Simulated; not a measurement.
# Compressing ZrRu: a fit and a missing row

ZrRu, Pm-3m, a = 3.270 Å. The structure is a COD entry; whether it is the stable form wasn't checked. The program: PBE, PAW, 420 eV, Γ-centred 14×14×14 mesh on 2 atoms, Gaussian smearing 0.10 eV; no spin polarisation. Symmetry fixes shape and atoms, so the cell is only scaled; pressure is positive in compression.

| V (Å³/atom) | P (GPa) |
| --- | --- |
| 15.387 | ? |
| 15.911 | 20.86 |
| 16.436 | 12.80 |
| 16.960 | 5.90 |
| 17.485 | -0.01 |
| 18.009 | -5.08 |
| 18.534 | -9.42 |
| 19.233 | -14.24 |

Question: Take V0 = 17.485 Å³/atom, count pressures from its P0 = -0.01 GPa, fit the third-order Birch–Murnaghan form to the other rows, and predict the missing pressure.

Answer: With the Eulerian strain f = ½[(V0/V)^(2/3) − 1] and y = (P − P0)/[3f(1 + 2f)^(5/2)], the form is the line y = B0 + 1.5 B0 (B0′ − 4) f. Rows (f, y): 0.03245, 183.2; 0.02105, 183.0; 0.01027, 182.3; -0.00975, 182.1; -0.01905, 181.4; -0.03077, 180.7. Means f = 0.0007000, y = 182.12; Σ(Δf)² = 0.003003, ΣΔfΔy = 0.1130; the slope is their ratio. y = 182.1 + 37.64 f GPa, so B0 = 182.1 GPa and B0′ = 4 + 2 × (37.64)/(3 × 182.1) = 4.14. At V = 15.387, f = 0.04447, y = 183.77 and P = 30.33 GPa. The run gave 30.30 GPa, so the fit is 0.03 GPa too high, a small miss on the scale of the series.

Wall-clock times with 2 atoms in the input, where recorded: PBE single point (7 runs), 3.3 to 5.2 s each; PBE cell relaxation, 22 s. They ran on one thread of Arm Neoverse V1. Launch command: `dft run input.yaml --threads 1 --pin off --max-ram 2560MiB --backend cpu --events-out ev --progress --plain --runs-dir out`. This isn't a like-for-like benchmark. The hosts were shared with other jobs. The program was a development build.
